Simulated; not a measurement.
**MoSeS: do energies and stresses tell the same story?**

Theory: DFT PBEsol, scalar-relativistic, plane waves, PAW.

Cutoff 420 eV; k points 12×12×2 on the computed 6-atom cell (Γ-centred); Gaussian smearing, width 0.02 eV; no spin polarisation.

Relaxed cell: P3m1, a = 3.202 Å, b = 3.202 Å, c = 22.064 Å, α = 90.00°, β = 90.00°, γ = 120.00°, 6 atoms in the primitive cell. Whether it is the stable form of this composition wasn't checked.

Energies at zero smearing and pressures from the stress tensor, at volumes with shape and atoms relaxed:
```csv
V (Å³/atom),E − E(first) (meV/atom),P (GPa)
30.700,0.00,0.001
31.680,0.00,0.000
32.660,0.00,0.001
33.640,0.01,-0.016
34.619,0.01,-0.015
```

**Question.** Check P = −dE/dV between neighbouring volumes, and get the bulk modulus from the pressures alone.

**Answer.** With 1 eV/Å³ = 160.2 GPa:
| middle V (Å³/atom) | −ΔE/ΔV (GPa) | mean P (GPa) |
| --- | --- | --- |
| 31.190 | 0.000 | 0.000 |
| 32.170 | 0.000 | 0.000 |
| 33.150 | -0.001 | -0.007 |
| 34.129 | 0.000 | -0.015 |

The two differ by 0.015 GPa at most. The mean of two end pressures misses the average over a step by about ΔV² P″/12, up to 0.004 GPa here; with that taken off 0.019 GPa remains, from the finite cutoff, the mesh or the relaxation's tolerance. Around V = 31.680 Å³/atom, the two neighbours give B = −V ΔP/ΔV = 31.680 × 0.000 / 1.960 = 0.0 GPa, against B0 = 0.0 GPa from the Birch–Murnaghan fit of the energies, which describes these points poorly (B0' = 21.0).

The cell holds layers, and where no dispersion correction was added their binding is poorly described.

A ferromagnetic start lost its moments in a first run, so spin was left out; other magnetic orders weren't tried.

Wall-clock times with 6 atoms in the input, where recorded: PBEsol fixed-volume relaxation (4 runs), 2 to 2.4 min each on 2 threads of Intel Xeon Platinum 8488C (Sapphire Rapids); PBEsol single point, 2.4 min on 2 threads of Intel Xeon Platinum 8488C (Sapphire Rapids); PBEsol cell relaxation, 2.7 min on 2 threads of Arm Neoverse V1. This isn't a like-for-like benchmark. The hosts were shared, so the times are rough. The program was a development build.
